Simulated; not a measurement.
# InP: a vibration from a frozen displacement

Computed with DFT PBEsol, scalar-relativistic, plane waves, PAW. Cutoff 420 eV, Γ-centred 12×12×6 k-points, Gaussian smearing of 0.05 eV. No spin polarisation. Energies are free energies at this smearing, counted from the undisturbed cell; pressure is positive in compression.

The undisturbed cell (as given, not relaxed at this level; it stands at -0.9 GPa; this wurtzite form isn't the usual structure):

```
In P
1.0
     4.16811    0.00000    0.00000
    -2.08406    3.60969    0.00000
     0.00000    0.00000    6.83999
In P
2 2
Direct
  0.66667 0.33333 0.50020
  0.33333 0.66667 0.00020
  0.66667 0.33333 0.87480
  0.33333 0.66667 0.37480
```

Every P atom is moved by x along the Cartesian unit vector (0.000, 0.000, 1.000); the cell and all other atoms stay fixed. The cell's volume is 102.91 Å³; the moved atoms weigh 61.948 u together and the others 229.636 u.

```csv
x (Å),ΔE (meV/cell),total force on the moved atoms along the move (eV/Å),pressure (GPa)
-0.5000,3387.15,17.8300,9.7709
-0.3750,1634.14,10.6694,4.1636
-0.2500,627.45,5.7396,0.9572
-0.1250,136.32,2.3290,-0.5427
0.0000,0.00,0.0088,-0.8825
0.1250,99.39,-1.4752,-0.4878
0.2500,340.82,-2.2868,0.3068
0.3750,648.07,-2.5452,1.2381
0.4375,806.15,-2.4950,1.6958
0.5000,957.70,-2.3378,2.1279
```

**Question.** What frequency belongs to this motion?

**Answer.** The force constant is k = −dF/dx = 15.217 eV/Å², from the parabola through x = -0.1250, 0 and 0.1250. In every cell the moved atoms swing against the rest, so the mass is μ = m₁m₂/(m₁ + m₂) = 48.787 u, and ν̃ = 521.5 cm⁻¹ × √(|k|/μ) = 291 cm⁻¹. To first order in x, and within 1 %, the force on every atom lies along the move and, within each of the two groups, in proportion to the atom's mass, so this is itself a mode at the zone centre of this cell, taken without macroscopic field (the transverse frequency in a polar insulator).

**Question.** How far does the harmonic law reach?

**Answer.** At x = -0.500 Å, kx²/2 = 1902.10 meV against the computed 3387.15 meV (+78.1 %): the well stiffens in this direction at large amplitude.

The gap closes along the scan, which can put kinks into the curve.

Cost: 10 runs of about 5.9 core-minutes in all, on AMD EPYC (Zen 3) (shared hosts).